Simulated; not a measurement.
**Polymorphs of P4Ru**

Computed with DFT PBE, scalar-relativistic, plane waves, PAW. All cells share a 420 eV cutoff and Γ-centred k meshes spaced at most 0.3 Å⁻¹ (0.19 for metals, 2π included).

These are static lattice energies at zero pressure. Larger cells and other orderings weren't all tried, so the list isn't exhaustive. For metals, differences of a few meV/atom aren't resolved. No run is spin-polarised.

```
#                            started from      space group  atoms  V (Å³/atom)  ΔE (meV/atom)  gap on mesh (eV)
1                           database cell  P2_1/c (No. 14)     10         15.6              0              0.76
2                           a random cell    Cmmm (No. 65)      5         14.7            545              0.00
3  sites of a reported SiF4 cell, changed  Im-3m (No. 229)      5         17.1            970              0.00
```

The lowest structure: Space group P2_1/c (No. 14), monoclinic, a = 4.713 Å, b = 4.705 Å, c = 7.154 Å, β = 99.4°. P on Wyckoff site e (4 atoms of the primitive cell) is coordinated by 2 P at 2.19–2.21 Å and 2 Ru at 2.38–2.39 Å; P on Wyckoff site e (4 atoms of the primitive cell) is coordinated by 3 P at 2.19–2.32 Å and 1 Ru at 2.43 Å; around Ru lie 6 P at 2.38–2.43 Å. Its energy against the elements is -0.460 eV/atom. The zero of energy is the lowest elemental structures computed at the same level; no fitted shifts are applied.

```xyz
10
Lattice="4.7125 0.0000 0.0000 0.0000 4.7050 0.0000 -1.1740 0.0000 7.0570" Properties=species:S:1:pos:R:3 pbc="T T T"
P     3.4105    3.8039    1.7755
P     0.7150    1.4514    1.7530
P     0.1281    0.9011    5.2815
P     2.8236    3.2536    5.3040
P     1.8575    1.6450    6.4326
P     1.0942    3.9976    4.1529
P     1.6811    3.0600    0.6244
P     2.4444    0.7075    2.9041
Ru   -0.5870    2.3525    3.5285
Ru    0.0000    0.0000    0.0000
```

The second: Space group Cmmm (No. 65), orthorhombic, a = 4.477 Å, b = 7.669 Å, c = 4.290 Å. P on Wyckoff site i (2 atoms of the primitive cell) is coordinated by 3 P at 2.36–2.42 Å, 3 Ru at 2.53–2.66 Å and 2 P at 2.68 Å; P on Wyckoff site j (2 atoms of the primitive cell) has 4 P at 2.37–2.42 Å, 2 Ru at 2.63 Å and 5 P at 3.06–3.12 Å; Ru is coordinated by 10 P at 2.53–2.66 Å.

Time and hardware: 7 of the runs behind this (inputs of 2 to 10 atoms) took 5.1 s to 2.5 min of wall time each (median 22 s), on 1 to 4 threads of Arm Neoverse V1 or Arm Neoverse V2 (where recorded). Some hosts were shared with other jobs. The program was a development build.
